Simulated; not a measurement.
Crystal: B2Ru.

```
CELL_PARAMETERS angstrom
2.86500 0.00000 0.00000
0.00000 4.64500 0.00000
0.00000 0.00000 4.04500
ATOMIC_POSITIONS crystal
Ru 0.50000 0.50000 0.15080
Ru 0.00000 0.00000 0.84920
B 0.50000 0.69100 0.63900
B 0.50000 0.30900 0.63900
B 0.00000 0.19100 0.36100
B 0.00000 0.80900 0.36100
```

Base run:

| Property | Result |
| --- | --- |
| Program | unnamed code |
| Functional | PBEsol |
| Potentials or basis | all-electron LAPW, scalar-relativistic |
| Cutoff | 278 eV (chosen from the basis error) |
| Basis error allowed | 0.002 eV/atom |
| k mesh | 9 × 6 × 7 |
| Occupations | fermi-dirac, width 0.05 eV |
| Spin | no spin polarisation |

Its results: pressure -4.8 GPa; largest force 0.485 eV/Å.

Q: The run is repeated on the same cell with these changes: functional from PBEsol to LDA. What comes out?

A: Pressure -10.5 GPa; largest force 0.458 eV/Å.

LDA binds more tightly than PBEsol, so the same cell stands under less pressure.

The runs don't all hold the same shells in valence.

Wall time of the runs with 6 atoms in the input: PBEsol band structure, 22 s; LDA band structure, 25 s. They ran on 4 threads of Arm Neoverse V1. This isn't a like-for-like benchmark. The hosts were shared, so the times are rough. The program was a development build.
